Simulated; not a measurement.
# SnTe: a single-point run

The task is a single-point run on SnTe. The structure is shown as the input types it.

The COD entry's cell or inner coordinates are ideal or old and differ from later refinements, so a difference from it is no clean test against experiment.

Method: density functional or hybrid calculation with the settings of its input, plane waves (as first typed).

8 further runs of the same task are left out: 2 for a known fault of the program, 6 that didn't finish.

### 1 The structure to begin with

Symmetry: Fm-3m, No. 225, cubic system. Conventional cell: a = 6.379 Å, b = 6.379 Å, c = 6.379 Å, α = 90.00°, β = 90.00°, γ = 90.00°. Around Sn (site symmetry m-3m) lie 6 Te at 3.19 Å. Te (site symmetry m-3m) is surrounded by 6 Sn at 3.19 Å.

As a file:

```
Sn Te
1.0
     0.00000    3.18935    3.18935
     3.18935    0.00000    3.18935
     3.18935    3.18935    0.00000
Sn Te
1 1
Direct
  0.00000 0.00000 0.00000
  0.50000 0.50000 0.50000
```

### 2 The calculation

input.yaml

```yaml
crystal:
  lattice:
    - [0.0, 3.189354573, 3.189354573]
    - [3.189354573, 0.0, 3.189354573]
    - [3.189354573, 3.189354573, 0.0]
  atoms:
    - { symbol: Sn, position: [0.0, 0.0, 0.0] }
    - { symbol: Te, position: [0.5, 0.5, 0.5] }
kpoints:
  mp_grid: { grid: [2, 4, 6] }
hamiltonian:
  xc: r2scan
scf:
  occupations: { method: fermi_dirac, width: 0.02 }
  n_extra_bands: 4
output:
  forces: true
  stress: true
  eigenvalues: true
```

On the command line:

```bash
> dft run input.yaml --threads 4 --pin off --max-ram 3686MiB --backend cpu --events-out ev --progress --plain --runs-dir out
```

**Question.** How will this run end, and is anything wrong with its input?

The run converged and reported no error, with warnings (symmetry narrowed by mesh). Its log warns: «crystal.symmetry: narrowed to the stabiliser of the k-point mesh — unitary ops 48 → 4; excluded 44 operations that carry a point of the 2×4×6 mesh (shift [0, 0 ...»

The suspect setting: kpoints.mp_grid.grid is [2, 4, 6]. The mesh has lower symmetry than the crystal, so equivalent directions are sampled differently.

The test: set kpoints.mp_grid.grid to [6, 6, 6].

Of two timed runs behind this (inputs of 2 atoms), the shorter took 1.5 s of wall time and the longer 1.9 s, on 4 threads of Arm Neoverse V1. For example: r2SCAN single point, 1.5 s. The hosts were shared with other jobs. The program was a development build.
